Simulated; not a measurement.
# HfSiSe: enthalpy against pressure

HfSiSe, P4/nmm, a = 3.573 Å, c = 8.274 Å. The structure is a COD entry; whether it is the stable form wasn't checked. The program: PBEsol, PAW, 420 eV, Γ-centred 10×10×4 mesh on 6 atoms, Gaussian smearing 0.10 eV; no spin polarisation. Cell and atoms are relaxed at each pressure, and no other structure is tried, so the rows at high pressure may lie past a change of phase. y is the enthalpy over the state at zero pressure; there V0 = 17.602 Å³/atom. The pressures are the targets, met within 0.03 GPa.

| P (GPa) | y (eV/atom) |
| --- | --- |
| -1.0 | -0.1104 |
| 0.0 | 0.0000 |
| 1.0 | 0.1094 |
| 4.0 | 0.4328 |
| 12.0 | ? |
| 25.0 | 2.5386 |
| 50.0 | 4.8043 |
| 90.0 | 8.0881 |

Q: Fit y = c1 P + c2 P² + c3 P³ to the other rows, say what c1 and c2 mean, and predict the missing value.

A: Least squares on the rows shown. y = 0.10844 P − 0.00029859 P² + 1.0250×10⁻⁶ P³. Since dH/dP = V, c1 is V0: 0.10844 eV/GPa × 160.2 = 17.372 Å³ against 17.602; c2 = −V0/(2B0) gives B0 = 182 GPa, where a Birch–Murnaghan fit to the volumes of the same runs (not shown) gives 123 GPa: a cubic over this range folds the higher terms into c2. At P = 12.0 the fit asked for gives 1.2601 eV/atom. The run gave 1.2635 eV/atom, so the fit is 0.0034 eV/atom too low, within twice the rms miss on the fitted rows (0.0019 eV/atom).

The mesh isn't the same in all rows (10×10×4, 10×10×6, 12×12×6). Spin–orbit coupling is left out, which can shift energies with elements as heavy as these.

Run times: 8 of the runs behind this (inputs of 6 atoms) took 1.9 to 3.6 min of wall time each (median 2.2 min), on 1 to 2 threads of Arm Neoverse V1. Of these: PBEsol cell relaxation, 1.9 min on 2 threads. Launch command of the longest: `dft run input.yaml --threads 1 --pin off --max-ram 2560MiB --backend cpu --events-out ev --progress --plain --runs-dir out`. The hosts were shared, and the program was a development build.
